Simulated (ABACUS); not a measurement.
ZrSiO4 (Zircon) under changes of volume

One of the cells (10.880 Å³/atom); the others are scaled copies at fixed shape and fractional positions:

```
CELL_PARAMETERS angstrom
-3.30350 3.30350 2.99100
3.30350 -3.30350 2.99100
3.30350 3.30350 -2.99100
ATOMIC_POSITIONS crystal
Zr 0.00000 0.00000 0.00000
Zr 0.75000 0.25000 0.50000
Si 0.50000 0.50000 0.00000
Si 0.25000 0.75000 0.50000
O 0.67970 0.49580 0.81610
O 0.24580 0.92970 0.31610
O 0.67970 0.86360 0.18390
O 0.61360 0.92970 0.68390
O 0.07030 0.38640 0.31610
O 0.50420 0.32030 0.18390
O 0.07030 0.75420 0.68390
O 0.13640 0.32030 0.81610
```

```yaml
Program: ABACUS 3.10.1
Functional: PBE
Potentials_or_basis: PseudoDojo NC SR 0.4.1 PBE standard
Cutoff: 1361 eV
Density_cutoff: 5442 eV
Basis: DZP LCAO (the cutoffs set its grid)
k_mesh: 6 × 6 × 6
Occupations: fermi-dirac, width 0.05 eV
Spin: no spin polarisation
```

| volume (Å³/atom) | energy over the lowest point (meV/atom) | pressure (GPa) | gap on the mesh (eV) | largest force (eV/Å) |
| --- | --- | --- | --- | --- |
| 10.228 | 76.12 | 25.6 | 4.89 | 1.440 |
| 10.445 | 45.79 | 19.2 | 4.78 | 1.218 |
| 10.663 | 23.79 | 13.3 | 4.68 | 1.012 |
| 10.880 | 9.31 | 8.1 | 4.57 | 0.820 |
| 11.098 | ? | ? | ? | ? |
| 11.316 | 0.00 | -0.9 | 4.37 | 0.486 |
| 11.533 | 3.89 | -4.8 | 4.27 | 0.353 |

Question: What does the run at 11.098 Å³/atom give?

Answer: Energy over the lowest point 1.60 meV/atom; pressure 3.4 GPa; gap on the mesh 4.47 eV; largest force 0.644 eV/Å.

Worked out: A Birch-Murnaghan fit of order 3 (a polynomial in V^(-2/3)) to the other rows has its minimum at 11.27 Å³/atom with B0 = V·E''(V) = 214 GPa and B' = 4.4 at fixed shape and positions, which overstates the stiffness. It gives 1.60 meV/atom at 11.098 Å³/atom, against the run's 1.60, and -dE/dV = 3.3 GPa, against 3.4. A straight line through the other rows of the gap, of slope -5.16 eV per unit of ln V, gives 4.47 eV, against the run's 4.47.

Energies are extrapolated to zero smearing.

Caveats: the atomic orbitals were generated for these runs and aren't a published set; the basis of atomic orbitals isn't converged, which shifts pressures, moduli and gaps; forces of over 1 eV/Å show positions far from the minimum, so gaps and moduli don't describe the material at rest (some runs).

A mesh can miss the band edges. Spin-orbit coupling on Zr is left out.

Time and hardware: 7 timed runs behind this (PBE equation of state; inputs of 12 atoms) took 17 to 19 s of wall time each (median 18 s), on 4 MPI ranks of Intel Xeon 6975P-C (Granite Rapids). Launch command: `OMP_NUM_THREADS=1 mpirun -np 4 abacus > log`. The hosts were shared with other jobs.
